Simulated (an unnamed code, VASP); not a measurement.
**One calculation of Rb, two programs**

```
Rb
1.0
    -2.54491    2.54491    2.54491
     2.54491   -2.54491    2.54491
     2.54491    2.54491   -2.54491
Rb
1
Direct
  0.00000 0.00000 0.00000
```

Alike in both runs: task relaxation of cell and atoms; functional PBEsol; k mesh 12 × 12 × 12; occupations gaussian, width 0.1 eV; no spin polarisation.

|  | VASP | unnamed code |
| --- | --- | --- |
| version | VASP 6.6.1 | unnamed code |
| potentials or method | VASP PAW PBE potentials, release 64 (Rb_sv) | scalar-relativistic, plane waves, PAW |
| plane-wave cutoff (eV) | 600 | 420 |
| valence electrons in the cell | 9 | 9 |

The unnamed code gave:

```
gap on the k mesh at the Fermi level, each at its own relaxed structure (eV) : none
relaxed volume (Å³/atom)                                                     : 86.16
relaxed cell length with the largest relative difference (Å)                 : 4.819
energy change over the relaxation (meV/atom)                                 : -68
```

Question: Which values does VASP return?

Answer: gap on the k mesh at the Fermi level, each at its own relaxed structure (eV): none; relaxed volume (Å³/atom): 86.51; relaxed cell length with the largest relative difference (Å): 4.826; energy change over the relaxation (meV/atom): -68.

A gap of «none» marks a metal or a gap that the smearing closes.

Caveats: the volume moved by over 15 % (VASP); the PAW data sets were made with another functional, which shifts forces and pressure a little (VASP). Zero-point motion and thermal expansion aren't in these numbers.

How long it took:

- unnamed code: 19 s of wall time on 1 thread of an Arm Neoverse V1, started by `dft run input.yaml --threads 1 --pin off --max-ram 2560MiB --backend cpu --events-out ev --progress --plain --runs-dir out`.

Each run was timed once on a host shared with other jobs, which can slow it. The unnamed code's time covers its whole relaxation, of 6 steps. The unnamed code was a development build.
